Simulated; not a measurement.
# Relaxation of InTe

The calculation used DFT PBE, scalar-relativistic, plane waves, PAW. Run with 420 eV cutoff, 12×12×12 k-mesh, Gaussian smearing of 0.10 eV, no spin polarisation.

What was changed: uniaxial strain along c, with a, b and atoms relaxed: +6.0 %.

A cell with an odd number of electrons and no spin polarisation is a metal by construction and may be lower with spin.

Input:

```yaml
crystal:
  lattice:
    - [3.8248803123, 0.0, 0.0]
    - [0.0, 3.8248803123, 0.0]
    - [0.0, 0.0, 4.1161148538]
  atoms:
    - { symbol: In, position: [0.0, 0.0, 0.0] }
    - { symbol: Te, position: [0.5, 0.5, 0.5] }
basis:
  ecutwfc: 420
kpoints:
  mp_grid: { grid: [12, 12, 12] }
hamiltonian:
  xc: pbe
scf:
  occupations: { method: gaussian, width: 0.1 }
output:
  forces: true
  stress: true
  eigenvalues: true
relax:
  adjacent_minimum: "off"
  f_tol: 0.008
  max_steps: 40
  cell: { stress_tol: 0.05, fix: [c, angles] }
```

F is the free energy. Steps run on the plane waves of an earlier cell, but the last one, and at times one on the way, on a freshly chosen basis, so a repeated geometry can differ a little in energy. The held parts of the cell keep their stress, so P needn't end at zero.

Steps:

```csv
step,F − F(1) (eV),largest force component (eV/Å),V (Å³/atom),P (GPa)
1,0.0000,0.000,30.109,-0.82
2,-0.0005,0.000,29.928,-0.60
3,-0.0005,0.000,29.887,-0.55
4,-0.0004,0.000,29.887,-0.55
```

Relaxed structure:

```yaml
crystal:
  lattice:
    - [3.81075, 0.00000, 0.00000]
    - [0.00000, 3.81075, 0.00000]
    - [0.00000, 0.00000, 4.11611]
  atoms:
    - { symbol: In, position: [0.00000, 0.00000, 0.00000] }
    - { symbol: Te, position: [0.50000, 0.50000, 0.50000] }
```

The structure is tetragonal, space group P4/mmm (No. 123). Conventional cell: a = 3.811 Å, b = 3.811 Å, c = 4.116 Å, α = 90.00°, β = 90.00°, γ = 90.00°. In (site symmetry 4/mmm) has 8 Te at 3.39 Å and 4 In at 3.81 Å as nearest neighbours. Te (site symmetry 4/mmm) has 8 In at 3.39 Å and 4 Te at 3.81 Å as nearest neighbours.

The run converged. The run took of the order of 40 core-seconds.